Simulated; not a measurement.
# PrNi2P2 (I4/mmm): reference runs

Aim: a first look at PrNi2P2 with PBE, on the cell as given.

Program: an electronic-structure code. These are calculated values, not measurements. Logs are shortened: lines on timing, memory, paths and dates and some standing lists are left out, and cuts for length are marked.

## (1) The crystal as given

The structure is tetragonal, space group I4/mmm (No. 139). The conventional cell has a = 3.952 Å, b = 3.952 Å, c = 9.493 Å, α = 90.00°, β = 90.00°, γ = 90.00°. Pr (site symmetry 4/mmm) has 8 P at 3.04 Å and 8 Ni at 3.09 Å as nearest neighbours. Ni (site symmetry -4m2) is surrounded by 4 P at 2.30 Å. P (site symmetry 4mm) is surrounded by 4 Ni at 2.30 Å and 1 P at 2.37 Å.

## (2) Single point, PBE, collinear spin, ferromagnetic start

The input, input.yaml:

```yaml
crystal:
  lattice:
    - [-1.976, 1.976, 4.7465]
    - [1.976, -1.976, 4.7465]
    - [1.976, 1.976, -4.7465]
  atoms:
    - { symbol: Pr, position: [0.0, 0.0, 0.0], spin: 2.0 }
    - { symbol: Ni, position: [0.25, 0.75, 0.5], spin: 1.0 }
    - { symbol: Ni, position: [0.75, 0.25, 0.5], spin: 1.0 }
    - { symbol: P, position: [0.625, 0.625, 0.0] }
    - { symbol: P, position: [0.375, 0.375, 0.0] }
hamiltonian:
  xc: pbe
  pseudopotentials: { kind: paw }
magnetization:
  spin_polarized: true
kpoints:
  mp_grid: { grid: [9, 9, 9] }
scf:
  occupations: { method: fermi_dirac, width: 0.05 }
output:
  forces: true
  stress: true
  eigenvalues: true
```

Potentials or basis: built-in PAW.

Started as:

```console
$ dft run input.yaml --threads 2 --pin off --max-ram 5120MiB --backend cpu --events-out ev --progress --plain --runs-dir out
```

The log of the run:

```text
Warning: where an SCF of this run starts from atoms to list the orders of its open shells, Pr (site 0, from 0) starts with 2.02 μB on its 4f shell, in the place of the 2.00 μB that the deck gives it: an open f shell starts with all that it can hold by Hund's first rule. To start from spheres of the given moment, type scf.initial_density.shell_occupations: []
Warning: RAYON_NUM_THREADS=2 ignored (pool sized by the plan → 2); use --threads N
band count auto-derived: 39 (N_el = 59.0; filled up to band 30; 38 by the electrons, moments and atoms)
Engine: dft, aarch64-unknown-linux-gnu
Pseudopotentials: kind: paw
Pseudopotential: Pr, paw, valence charge 13, recommended cutoff 420 eV (normal), Pr.paw
Pseudopotential: Ni, paw, valence charge 18, recommended cutoff 420 eV (normal), Ni.paw
Pseudopotential: P, paw, valence charge 5, recommended cutoff 420 eV (normal), P.paw
Functional definition: PBE
  parameter kappa = 0.804
  parameter beta = 0.06672455060314922
  exchange = pbe_x(kappa = kappa, mu = beta*pi^2/3)
  correlation = pbe_c(beta = beta)
Crystal: 5 atoms, lattice volume = 74.132 Å³
Basis set: ecut = 420 eV, 1459 PW (Γ), exchange–correlation on 80×80×80 points (8 copies of the dense FFT grid, shifted against one another)
Bands: 39, of which v1, the nominal top of the filled ones, is band 30 counted from 1 (29 counted from 0)
Symmetry: 16 space group operations
Space group: I4/mmm (ITA 139), of the structure as read, at distance tolerance 4.2e-5 Å
Magnetic group: BNS 139.531 (UNI 1191), of the structure as read, at distance tolerance 4.2e-5 Å
k-points: 75 of 729
Non-local potential: Pr, projectors of the file, l = 0: 3, l = 1: 2, l = 2: 2, l = 3: 3
Non-local potential: Ni, projectors of the file, l = 0: 3, l = 1: 2, l = 2: 3, l = 3: 1
Non-local potential: P, projectors of the file, l = 0: 2, l = 1: 2, l = 2: 2
PAW form: soft (Blöchl's): semilocal exchange-correlation on the pseudo side does not see the compensation charge
PAW one-centre angular grid: Pr, 590 points (default); XC on 64 Gauss nodes
PAW one-centre angular grid: Ni, 590 points (default); XC on 64 Gauss nodes
PAW one-centre angular grid: P, 110 points (default); XC on 64 Gauss nodes
Initial density: superposition of atomic densities (chi_scale 0.1, normalization cell, long waves kept (reshape's long-wave potential 0.00 eV rms))
Starting moments: Σ|m| = 4 μB on 3 of 5 sites
Initial wavefunctions: pseudopotential atomic-orbital guess
Functional: x = pbe(κ = 0.804, μ = 0.2195149727645171), c = pbe(β = 0.06672455060314922)
SCF iter   1: F=—  HF=-20138.166219 eV  |F-HF|=—  |Δ(HF+E_count)|=         —  Δρ=8.95e-2 (↑8.95e-2 ↓4.04e-2)  dr2=2.91e0  dr2_m=2.51e0  M=2.148 μB ∫|m|=2.434 μB  β_m=0.30  ethr=3.10e-3  ⟨swp⟩=6.1  Hψ=22634  notcnv=0
Mixer restart at iter 1: flushing history
preconditioner: auto → Kerker (q_TF=auto, 2.626 Å⁻¹)  [metal: Δε(μ)=0.003 eV  Ē_g=6.836 eV  σ=0.050 eV  W_gap=0.01  n_scr=30 (ndim 8)  ℏωp=27.6 eV  f_vac=0.000  D(μ)=12.93/eV (n_scr^D=204)]
spin=Collinear: Kerker preconditioning applied to the charge; magnetization (m = ρ↑ − ρ↓) channel mixes plain (no charge-response kernel on spin).
SCF iter   2: F=—  HF=-20132.787278 eV  |F-HF|=—  |Δ(HF+E_count)|=    5.38e0  Δρ=5.29e-2 (↑4.09e-2 ↓5.29e-2)  dr2=6.34e-1  dr2_m=1.39e0  M=2.145 μB ∫|m|=2.351 μB  β_m=0.47  ethr=3.10e-3  ⟨swp⟩=2.4  Hψ=10128  notcnv=0  defer=63
SCF iter   3: F=—  HF=-20131.533597 eV  |F-HF|=—  |Δ(HF+E_count)|=    1.25e0  Δρ=3.88e-2 (↑3.88e-2 ↓2.63e-2)  dr2=3.27e-1  dr2_m=6.84e-1  M=1.978 μB ∫|m|=2.149 μB  β_m=0.65  ethr=1.08e-3  ⟨swp⟩=2.9  Hψ=10384  notcnv=0  defer=63
SCF iter   4: F=—  HF=-20130.188694 eV  |F-HF|=—  |Δ(HF+E_count)|=    1.34e0  Δρ=6.93e-3 (↑4.88e-3 ↓6.93e-3)  dr2=7.49e-2  dr2_m=1.76e-3  M=1.903 μB ∫|m|=2.073 μB  β_m=0.74  ethr=5.55e-4  ⟨swp⟩=3.3  Hψ=12094  notcnv=0  defer=63
SCF iter   5: F=—  HF=-20130.190654 eV  |F-HF|=—  |Δ(HF+E_count)|=   1.96e-3  Δρ=3.90e-3 (↑3.90e-3 ↓2.40e-3)  dr2=2.29e-2  dr2_m=4.36e-4  M=1.910 μB ∫|m|=2.103 μB  β_m=0.87  ethr=1.27e-4  ⟨swp⟩=2.2  Hψ=9378  notcnv=0  defer=66
SCF iter   6: F=—  HF=-20130.233199 eV  |F-HF|=—  |Δ(HF+E_count)|=   4.25e-2  Δρ=4.34e-3 (↑4.34e-3 ↓3.44e-3)  dr2=3.57e-2  dr2_m=1.77e-4  M=1.915 μB ∫|m|=2.118 μB  β_m=0.94  ethr=3.88e-5  ⟨swp⟩=1.5  Hψ=6449  notcnv=0  defer=66
SCF iter   7: F=—  HF=-20130.254065 eV  |F-HF|=—  |Δ(HF+E_count)|=   2.09e-2  Δρ=2.76e-3 (↑2.76e-3 ↓2.33e-3)  dr2=1.76e-2  dr2_m=4.55e-5  M=1.918 μB ∫|m|=2.123 μB  β_m=0.83  ethr=3.88e-5  ⟨swp⟩=2.1  Hψ=9084  notcnv=0  defer=66
[... 35 lines left out ...]
SCF iter  10: F=—  HF=-20130.394062 eV  |F-HF|=—  |Δ(HF+E_count)|=         —  Δρ=2.15e-3 (↑2.15e-3 ↓9.79e-4)  dr2=1.26e-3  dr2_m=8.03e-4  M=2.002 μB ∫|m|=2.140 μB  β_m=0.87  ethr=3.72e-6  ⟨swp⟩=2.5  Hψ=19092  notcnv=0  defer=144
Mixer restart at iter 10: flushing history
SCF iter  11: F=—  HF=-20130.399571 eV  |F-HF|=—  |Δ(HF+E_count)|=         —  Δρ=1.96e-3 (↑1.96e-3 ↓8.30e-4)  dr2=3.41e-3  dr2_m=2.69e-4  M=2.013 μB ∫|m|=2.132 μB  β_m=0.87  ethr=2.14e-6  ⟨swp⟩=2.1  Hψ=18772  notcnv=0  defer=144
Mixer restart at iter 11: flushing history
SCF iter  12: F=—  HF=-20130.402737 eV  |F-HF|=—  |Δ(HF+E_count)|=   3.17e-3  Δρ=3.32e-3 (↑3.07e-3 ↓3.32e-3)  dr2=1.84e-2  dr2_m=3.18e-5  M=2.016 μB ∫|m|=2.132 μB  β_m=0.42  ethr=2.14e-6  ⟨swp⟩=2.9  Hψ=19952  notcnv=0  defer=144  recentre
SCF iter  13: F=—  HF=-20130.399540 eV  |F-HF|=—  |Δ(HF+E_count)|=   3.20e-3  Δρ=1.10e-3 (↑1.10e-3 ↓3.84e-4)  dr2=9.67e-4  dr2_m=1.02e-4  M=2.015 μB ∫|m|=2.131 μB  β_m=0.57  ethr=2.14e-6  ⟨swp⟩=2.2  Hψ=19980  notcnv=0  defer=198
SCF iter  14: F=—  HF=-20130.399600 eV  |F-HF|=—  |Δ(HF+E_count)|=   6.07e-5  Δρ=1.58e-4 (↑1.58e-4 ↓7.61e-5)  dr2=6.12e-6  dr2_m=6.36e-6  M=2.017 μB ∫|m|=2.128 μB  β_m=0.83  ethr=1.64e-6  ⟨swp⟩=2.0  Hψ=12456  notcnv=0  defer=197
SCF iter  15: F=—  HF=-20130.601388 eV  |F-HF|=—  |Δ(HF+E_count)|=         —  Δρ=1.23e-2 (↑1.23e-2 ↓1.12e-3)  dr2=1.52e-2  dr2_m=2.70e-2  M=1.983 μB ∫|m|=2.150 μB  β_m=1.00  ethr=1.04e-8  ⟨swp⟩=2.0  Hψ=15493  notcnv=0  defer=197
Mixer restart at iter 15: flushing history
SCF iter  16: F=—  HF=-20130.382882 eV  |F-HF|=—  |Δ(HF+E_count)|=   2.19e-1  Δρ=1.69e-3 (↑1.69e-3 ↓7.63e-4)  dr2=6.04e-4  dr2_m=6.71e-4  M=1.975 μB ∫|m|=2.171 μB  β_m=0.83  ethr=8.47e-5  ⟨swp⟩=2.7  Hψ=17697  notcnv=0  defer=200
SCF iter  17: F=—  HF=-20130.383601 eV  |F-HF|=—  |Δ(HF+E_count)|=   7.19e-4  Δρ=8.79e-4 (↑8.79e-4 ↓2.43e-4)  dr2=1.56e-4  dr2_m=1.52e-4  M=1.970 μB ∫|m|=2.174 μB  β_m=0.91  ethr=1.02e-6  ⟨swp⟩=2.0  Hψ=18057  notcnv=0  defer=201
SCF iter  18: F=—  HF=-20130.384062 eV  |F-HF|=—  |Δ(HF+E_count)|=         —  Δρ=5.35e-4 (↑5.35e-4 ↓4.43e-4)  dr2=2.09e-4  dr2_m=6.07e-5  M=1.970 μB ∫|m|=2.179 μB  ethr=2.64e-7  ⟨swp⟩=2.0  Hψ=17000  notcnv=0  defer=201
Mixer restart at iter 18: flushing history
SCF iter  19: F=—  HF=-20130.399632 eV  |F-HF|=—  |Δ(HF+E_count)|=         —  Δρ=1.04e-4 (↑1.04e-4 ↓1.80e-5)  dr2=4.79e-6  dr2_m=2.15e-6  M=2.016 μB ∫|m|=2.127 μB  β_m=0.91  ethr=1.04e-8  ⟨swp⟩=6.1  Hψ=24776  notcnv=0  defer=163
SCF iter  20: F=—  HF=-20130.399640 eV  |F-HF|=—  |Δ(HF+E_count)|=   7.92e-6  Δρ=5.73e-5 (↑5.73e-5 ↓4.86e-5)  dr2=3.19e-6  dr2_m=5.67e-7  M=2.016 μB ∫|m|=2.127 μB  β_m=0.96  ethr=8.12e-9  ⟨swp⟩=2.0  Hψ=17442  notcnv=0  defer=167
SCF iter  21: F=—  HF=-20130.399645 eV  |F-HF|=—  |Δ(HF+E_count)|=   5.42e-6  Δρ=1.09e-4 (↑1.09e-4 ↓8.14e-5)  dr2=1.47e-5  dr2_m=4.07e-7  M=2.016 μB ∫|m|=2.127 μB  β_m=0.44  ethr=5.40e-9  ⟨swp⟩=2.0  Hψ=17434  notcnv=0  defer=166  recentre
SCF iter  22: F=—  HF=-20130.399643 eV  |F-HF|=—  |Δ(HF+E_count)|=   1.89e-6  Δρ=5.40e-5 (↑5.40e-5 ↓4.39e-5)  dr2=3.48e-6  dr2_m=3.78e-7  M=2.016 μB ∫|m|=2.127 μB  β_m=0.15  ethr=5.40e-9  ⟨swp⟩=2.0  Hψ=17241  notcnv=0  defer=166
SCF iter  23: F=—  HF=-20130.399645 eV  |F-HF|=—  |Δ(HF+E_count)|=   1.89e-6  Δρ=3.38e-5 (↑3.38e-5 ↓4.39e-6)  dr2=1.91e-7  dr2_m=2.01e-7  M=2.015 μB ∫|m|=2.127 μB  β_m=0.51  ethr=5.40e-9  ⟨swp⟩=2.0  Hψ=15304  notcnv=0  defer=166
SCF iter  24: F=—  HF=-20130.399649 eV  |F-HF|=—  |Δ(HF+E_count)|=   3.98e-6  Δρ=1.20e-5 (↑1.20e-5 ↓3.22e-6)  dr2=1.91e-7  dr2_m=1.65e-8  M=2.015 μB ∫|m|=2.128 μB  β_m=0.69  ethr=3.24e-10  ⟨swp⟩=2.2  Hψ=15547  notcnv=0  defer=166
SCF iter  25: F=—  HF=-20130.399649 eV  |F-HF|=—  |Δ(HF+E_count)|=   1.78e-7  Δρ=6.36e-6 (↑6.36e-6 ↓2.21e-6)  dr2=9.60e-8  dr2_m=3.63e-9  M=2.015 μB ∫|m|=2.128 μB  β_m=0.85  ethr=3.23e-10  ⟨swp⟩=2.0  Hψ=15126  notcnv=0  defer=166
SCF iter  26: F=—  HF=-20130.399649 eV  |F-HF|=—  |Δ(HF+E_count)|=   1.29e-8  Δρ=3.17e-6 (↑3.17e-6 ↓2.67e-6)  dr2=1.78e-8  dr2_m=4.59e-10  M=2.015 μB ∫|m|=2.128 μB  β_m=0.90  ethr=1.63e-10  ⟨swp⟩=2.0  Hψ=15454  notcnv=0  defer=166
SCF iter  27: F=—  HF=-20130.399649 eV  |F-HF|=—  |Δ(HF+E_count)|=   4.55e-9  Δρ=7.98e-7 (↑7.98e-7 ↓2.93e-7)  dr2=4.00e-10  dr2_m=1.07e-10  M=2.015 μB ∫|m|=2.128 μB  β_m=0.95  ethr=3.02e-11  ⟨swp⟩=2.0  Hψ=15274  notcnv=0  defer=166
SCF iter  28: F=-20130.399649 eV  HF=-20130.399649 eV  |F-HF|=1.97e-8  |Δ(HF+E_count)|=   1.70e-9  Δρ=4.32e-6 (↑4.32e-6 ↓8.71e-7)  dr2=2.00e-8  dr2_m=2.87e-9  M=2.015 μB ∫|m|=2.128 μB  ethr=1.00e-12  ⟨swp⟩=3.5  Hψ=30198  notcnv=0
SCF 2 converged in 28 iterations: F = -20130.399649 eV  dr2 = 2.00e-8
SCF converged after 28 iterations
Magnetization: 2.0150 μB (30.5075 up, 28.4925 down)
Absolute magnetization: 2.1298 μB (∫|ρ↑−ρ↓|, with the PAW one-centre terms)
Spin contamination: 0.0917 ħ² per cell (⟨S²⟩ above its minimum at these occupations)
Per-site moments (μB) at R_I (Å): [(1.9395193634521757, 1.2523455768009526), (-0.01616291861953967, 0.9507793822611587), (-0.016162918619539682, 0.9507793822611587), (-0.007191613743915152, 0.9507793822611587), (-0.007191613743915099, 0.9507793822611587)]
Free energy (F): -20130.399649 eV
Harris-Foulkes:  -20130.399649 eV  (|F-HF|=1.97e-8)
Internal energy: -20130.327448 eV  (E = F + TS)
E sigma→0 (E₀):  -20130.363549 eV
Entropy (-TS):   -0.072201 eV (-14.440 meV/atom)
Fermi energy:    15.609104 eV
--- Per-component energies (eV) ---
  E_band       = -562.692781
  E_kinetic    = 1063.016990
  E_local      = -9831.925428  (includes V_loc(G=0)·N_el)
  E_nonlocal   = 1402.839712
  E_hartree    = 4237.110501
  E_xc         = -522.218186
  E_vxc        = -593.804299  (∫ρ·V_xc dr)
  E_paw        = -10046.631382  (= ΣΔE_a)
  E_vpaw       = -1077.036359  (= ΣTr[D̂ρ^β])
  E_aug_tail   = 0.000991  (compensation charges beyond the density's cutoff)
  E_ewald      = -6432.520646
  E_smearing   = -0.072201  (= −TS)
  E_closure    = 0.000000  (closes the sum)
  Σ components = -20130.399649   (vs F -20130.399649, Δ=0.00e0)
--- Forces (eV/Å), atoms counted from 1 ---
  atom   1  Pr    -0.00000000    -0.00000000     0.00000000
  atom   2  Ni    -0.00000000     0.00000000     0.00000000
  atom   3  Ni    -0.00000000     0.00000000     0.00000000
  atom   4  P      0.00000000    -0.00000000     0.14458849
  atom   5  P     -0.00000000     0.00000000    -0.14458849
  max |Σ_I F_I| component: 1.39e-17 eV/Å
--- Stress (GPa, compression-positive) ---
       -1.356711      -0.815624       0.000000
       -0.815624      -1.356711       0.000000
        0.000000       0.000000       0.661578
  P = ⅓ Tr σ = -0.6839 GPa (-6.839 kbar)
--- Band table (eV; the first three rows and the last of 250) ---
  k-point 0 ↑: bands = ["-87.7149", "-87.7104", "-48.2023", "-48.1965", "-48.1123", "-48.1088", "-48.0824", "-48.0788", "-20.1194", "-2.3280", "-2.0943", "-2.0858", "2.1433", "5.8311", "8.2789", "11.3748", "11.3846", "11.9366", "11.9378", "12.4409", "12.7213", "13.5012", "13.6159", "13.9542", "13.9607", "14.0777", "14.4337", "14.7775", "15.0900", "15.1542", "15.5408", "15.7976", "15.9777", "15.9968", "16.2051", "16.8917", "17.0776", "18.4623", "19.2330"]
  k-point 1 ↑: bands = ["-87.7146", "-87.7107", "-48.2020", "-48.1969", "-48.1127", "-48.1050", "-48.0827", "-48.0820", "-20.1129", "-2.3116", "-2.2033", "-2.1323", "2.4207", "5.7481", "8.4583", "10.8918", "11.4090", "11.4236", "12.0492", "12.5558", "12.8741", "13.5143", "13.5561", "13.8884", "13.9100", "13.9175", "14.4006", "14.8758", "14.9425", "15.4538", "15.5752", "15.8234", "15.8711", "16.0644", "16.2089", "16.4200", "17.3794", "18.8567", "18.9104"]
  k-point 2 ↑: bands = ["-87.7139", "-87.7114", "-48.2011", "-48.1977", "-48.1137", "-48.0953", "-48.0925", "-48.0812", "-20.0969", "-2.3927", "-2.2735", "-2.2479", "2.9692", "5.6065", "8.6857", "10.3680", "10.4745", "11.5021", "12.2229", "12.7190", "13.0959", "13.3607", "13.4786", "13.7120", "13.7720", "13.8155", "14.3869", "14.8407", "14.9631", "15.5948", "15.6012", "15.6965", "16.0071", "16.1528", "16.2163", "16.2334", "18.4577", "18.5294", "18.9482"]
  k-point 124 ↓: bands = ["-87.7345", "-87.7304", "-48.2189", "-48.2134", "-48.1363", "-48.1242", "-48.1081", "-48.0961", "-19.2238", "-1.8697", "-1.4933", "-1.3841", "3.2333", "4.3412", "10.0138", "11.3540", "11.3752", "11.4206", "11.5713", "12.3865", "12.5105", "12.8416", "13.9855", "14.0680", "14.2461", "14.8507", "14.9403", "15.9958", "16.3463", "16.5124", "16.7580", "16.8911", "17.1058", "17.2631", "17.4912", "17.6266", "17.6703", "18.0127", "18.3605"]
```

It took 2.1 min on 2 threads of Arm Neoverse V2, shared host; peak memory 0.94 GiB.

Results:

```yaml
Free_energy: -20130.3996 eV
Pressure: -0.7 GPa
Band_gap_on_the_k_mesh: none (metal or under the smearing width)
Net_moment: 2.01 μB per cell
Absolute_moment: 2.13 μB per cell
Site_moments: Pr +1.94; Ni -0.02; P -0.01 μB
```

Caveat: the magnetic or orbital state may not be the lowest; spin-orbit coupling is left out, which moves the levels of the heavy elements; the cell's inner coordinates are idealised or old, which leaves forces on the atoms; without U or exact exchange the f levels are misplaced, which can close gaps and shift moments and volumes. The state reached can hang on the start; a lower one may exist.
